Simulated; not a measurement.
NaCrO2:

```
Cr Na O
1.0
     1.49540    0.86337    5.25411
    -1.49540    0.86337    5.25411
     0.00000   -1.72674    5.25411
Cr Na O
1 1 2
Direct
  0.00000 0.00000 0.00000
  0.50000 0.50000 0.50000
  0.73280 0.73280 0.73280
  0.26720 0.26720 0.26720
```

The cell is a database's computed one.

* Program: an electronic-structure code
* Task: relaxation of cell and atoms
* Functional: BLYP
* Potentials or basis: built-in PAW
* Cutoff: 420 eV (not typed: the program's choice for these potentials)
* k mesh: 10 × 10 × 10
* Occupations: fermi-dirac, width 0.05 eV
* Spin: collinear spin, ferromagnetic start
* Starting moments: [3.0, 0.0, 0.0, 0.0] μB

At the start: volume 10.18 Å³/atom.

Question: Where does the relaxation end?

Answer: It ends after 9 steps and the volume is 10.80 Å³/atom (+6.1 %); space group R-3m (No. 166, to 0.05 Å); moment 3.00 μB per cell.

Step by step:
```tsv
step	energy change (eV)	largest force (eV/Å)	volume (Å³)
1	0.0000	0.1934	40.70
2	-0.0412	0.0971	42.00
3	-0.0469	0.0105	42.95
4	-0.0467	0.0020	43.00
5	-0.0468	0.0001	43.00
6	-0.0617	0.0020	43.00
7	-0.0612	0.0019	43.18
8	-0.0611	0.0016	43.20
9	-0.0621	0.0015	43.20
```

Final structure:
```xyz
4
Lattice="1.5249 0.8804 5.3628 -1.5249 0.8804 5.3628 0.0000 -1.7608 5.3628" Properties=species:S:1:pos:R:3 pbc="T T T"
Cr    0.0000    0.0000    0.0000
Na    0.0000    0.0000    8.0442
O     0.0000    0.0000   11.7734
O     0.0000    0.0000    4.3151
```

Caveat: the plane-wave basis is chosen anew once the cell has moved, so the energies of steps on either side of that aren't comparable; the pressure holds a Pulay correction of +0.8 GPa for the finite cutoff; a cell with one magnetic atom can't hold antiferromagnetic order, which such compounds often take; the PAW data sets come from PBE, with cores solved anew for the run's functional, which leaves a small shift of forces and pressure.

Cost: the BLYP cell relaxation behind this (4 atoms in its input) took 88 s of wall time on 2 threads of Arm Neoverse V1, with a peak memory of 0.48 GiB. The command was `dft run input.yaml --threads 2 --pin off --max-ram 5632MiB --backend cpu --events-out ev --progress --plain --runs-dir out`. The host was shared with other jobs. The program was a development build.
